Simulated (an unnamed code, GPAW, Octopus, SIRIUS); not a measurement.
# One calculation of MnRh, 4 ways

```
Rh Mn
1.0
     3.04400    0.00000    0.00000
     0.00000    3.04400    0.00000
     0.00000    0.00000    3.04400
Rh Mn
1 1
Cartesian
  1.5220 1.5220 1.5220
  0.0000 0.0000 0.0000
```

Alike in all runs: task single point; functional PBEsol; k mesh 9 × 9 × 9; occupations fermi-dirac, width 0.05 eV; collinear spin, ferromagnetic start; no spin-orbit coupling. Pressure is positive in compression and, in plane waves, holds the error of the finite cutoff.

```csv
program and potentials,plane-wave cutoff (eV),notes,pressure (GPa),net moment per atom (μB)
"SIRIUS, PseudoDojo 0.4.1 PBEsol standard (scalar relativistic)",1307,16 valence electrons an atom on average,?,?
"unnamed code, all-electron LAPW, scalar-relativistic",-,-,-10.20,2.04
"GPAW, PAW data sets generated for this functional",600,15 valence electrons an atom on average,-8.65,2.03
"Octopus, pseudodojo_pbesol (PseudoDojo 0.4, PBEsol)",-,16 valence electrons an atom on average,-,2.04
```

Task: Estimate from the other rows what the run with SIRIUS, PseudoDojo 0.4.1 PBEsol standard (scalar relativistic) gave.

Result: Pressure -9.73 GPa; net moment per atom 2.04 μB. The other rows, which needn't bracket it: pressure -10.20 to -8.65; net moment per atom 2.03 to 2.04.
